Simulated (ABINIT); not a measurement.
CsI:

```
Cs I
1.0
     4.56670    0.00000    0.00000
     0.00000    4.56670    0.00000
     0.00000    0.00000    4.56670
Cs I
1 1
Direct
  0.00000 0.00000 0.00000
  0.50000 0.50000 0.50000
```

Base run:

```yaml
Program: ABINIT 10.8.3 (patched build)
Functional: PW91
Potentials_or_basis: JTH PAW PBE v2.0
Cutoff: 544 eV
k_mesh: 6 × 6 × 6
Occupations: fermi-dirac, width 0.05 eV
Spin: no spin polarisation
```

Its results: band gap on the k mesh 3.87 eV, indirect (least direct gap 3.96 eV).

**Question.** After a change of settings the same cell gave: band gap on the k mesh 3.51 eV, indirect (least direct gap 3.60 eV). Which change was it?
A. functional from PW91 to LDA-PZ; potentials or basis from JTH PAW PBE v2.0 to JTH PAW LDA v2.0
B. functional from PW91 to AM05
C. functional from PW91 to revPBE
D. functional from PW91 to BP86

**Answer.** A.

Caveats: spin-orbit coupling is left out, which moves the levels of the heavy elements.

Runs at the PBE level aren't shown here.

Wall time of the runs with 2 atoms in the input: LDA-PZ band structure, 31 s; BP86 band structure, 35 s; revPBE band structure, 36 s; AM05 band structure, 39 s; PW91 band structure, 47 s. They ran on one thread of Arm Neoverse V1. Each time covers all that its run computed. The hosts were shared, so the times are rough.
